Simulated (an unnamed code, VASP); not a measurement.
This is a calculation of Sn3Ge for the unnamed code.

The input input.yaml:

```yaml
crystal:
  lattice:
    - [0.0, 3.7333824377, 3.7333824377]
    - [3.7333824377, 0.0, 3.7333824377]
    - [3.7333824377, 3.7333824377, 0.0]
  atoms:
    - { symbol: Sn, position: [0.5, 0.5, 0.5] }
    - { symbol: Sn, position: [0.75, 0.75, 0.75] }
    - { symbol: Sn, position: [0.25, 0.25, 0.25] }
    - { symbol: Ge, position: [0.0, 0.0, 0.0] }
hamiltonian:
  xc: pbe
  pseudopotentials: { kind: paw }
kpoints:
  mp_grid: { grid: [6, 6, 6] }
scf:
  occupations: { method: fermi_dirac, width: 0.05 }
output:
  forces: true
  stress: true
  eigenvalues: true
```

Potentials or basis: unnamed-code PAW.

The run is started by

```bash
$ dft run input.yaml --threads 2 --pin off --max-ram 5120MiB --backend cpu --events-out ev --progress --plain --runs-dir out
```

**Question.** Set up the same calculation for VASP 6.6.1. Potentials there: VASP PAW PBE potentials, release 64 (Sn_d, Ge_d).

**Answer.** As run (the cutoff follows the program's own potentials):

File INCAR:

```
SYSTEM = Sn3Ge
  ALGO = Normal
  EDIFF = 1E-7
  ENCUT = 520
  GGA = PE
  ISIF = 2
  ISMEAR = -1
  LASPH = .TRUE.
  LCHARG = .FALSE.
  LREAL = .FALSE.
  LWAVE = .FALSE.
  NBANDS = 36
  NELM = 80
  PREC = Accurate
  SIGMA = 0.05
```

The input KPOINTS:

```
k-points
0
G
  6 6 6
  0 0 0
```

The input POSCAR:

```
Sn3Ge
1.0
    0.0000000000      3.7333824377      3.7333824377
    3.7333824377      0.0000000000      3.7333824377
    3.7333824377      3.7333824377      0.0000000000
Sn Ge
3 1
Direct
    0.5000000000      0.5000000000      0.5000000000
    0.7500000000      0.7500000000      0.7500000000
    0.2500000000      0.2500000000      0.2500000000
    0.0000000000      0.0000000000      0.0000000000
```

Potentials or basis: VASP PAW PBE potentials, release 64 (Sn_d, Ge_d).

The run is started by

```bash
$ cat potpaw_PBE.64/Sn_d/POTCAR potpaw_PBE.64/Ge_d/POTCAR > POTCAR
$ mpirun -np 1 vasp_std > vasp.out
```

Both were run:

|  | VASP | unnamed code | unnamed code less VASP |
| --- | --- | --- | --- |
| gap on the k mesh at the Fermi level (eV) | none | none | - |
| pressure (GPa) | -0.7 | -0.6 | +0.05 |

A gap of «none» marks a metal or a gap that the smearing closes. With one functional, cell and mesh, what is left measures potentials, basis and numerics.

Cost of the runs:

|  | unnamed code | VASP |
| --- | --- | --- |
| wall time | 1.5 s | not given |
| run on | 2 threads | 1 core |
| processor | Intel Xeon at 2.6 GHz (Ice Lake) | Intel Xeon Platinum 8375C (Ice Lake) |
| launch command | `dft run input.yaml --threads 2 --pin off --max-ram 5120MiB --backend cpu --events-out ev --progress --plain --runs-dir out` | `mpirun -np 1 vasp_std > vasp.out` |

Each time is that of a single run on a shared host, so it is rough. A run may also have computed things that aren't shown. The unnamed code was a development build.
